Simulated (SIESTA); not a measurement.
The system is ZnSnO3.

```xyz
10
Lattice="2.6754 1.5447 4.7415 -2.6754 1.5447 4.7415 0.0000 -3.0893 4.7415" Properties=species:S:1:pos:R:3 pbc="T T T"
Sn    0.0000    0.0000    7.1385
Sn    0.0000    0.0000    0.0262
Zn    0.0000    0.0000   11.1530
Zn    0.0000    0.0000    4.0408
O     0.7643   -1.4300    5.7499
O     0.8562    1.3769    5.7499
O    -1.6205    0.0531    5.7499
O    -1.0549   -1.4916    8.1207
O    -0.7643    1.6594    8.1207
O     1.8192   -0.1678    8.1207
```

The cell comes from a database or a generator and needn't be the stable form of this composition.

Base run:

- Program: SIESTA 5.4.2
- Functional: LDA
- Potentials or basis: PseudoDojo 0.4 standard (LDA files)
- Basis: DZP (energy shift 0.003 Ry; two zetas on semicore shells)
- Grid cutoff: 800 Ry
- Energy shift: 0.003 Ry
- k mesh: 6 × 6 × 6
- Occupations: fermi-dirac, width 0.05 eV
- Spin: no spin polarisation

Its results: band gap on the k mesh 1.02 eV, direct; pressure -9.2 GPa; largest force 0.284 eV/Å.

Question: The run is repeated on the same cell with these changes: functional from LDA to PBE; potentials or basis from PseudoDojo 0.4 standard (LDA files) to PseudoDojo 0.4 standard (PBE files). What comes out?

Answer: Band gap on the k mesh 1.08 eV, direct; pressure 3.0 GPa; largest force 0.270 eV/Å.

Caveats: short orbitals over semicore shells can move pressures by several GPa; the valence orbitals were made in a potential fitted to the semicore shell under them, which widens gaps by tenths of an eV or more; spin-orbit coupling is left out, which moves the levels of the heavy elements; the basis of atomic orbitals isn't converged, which shifts pressures, moduli and gaps.

Wall-clock times with 10 atoms in the input: LDA band structure, 13 min; PBE band structure, 14 min. They ran on one thread of Intel Xeon at 2.5 GHz (Skylake/Cascade Lake). Launch command: `siesta ZnSnO3.fdf > ZnSnO3.out 2>&1`. This isn't a like-for-like benchmark. The hosts were shared with other jobs.
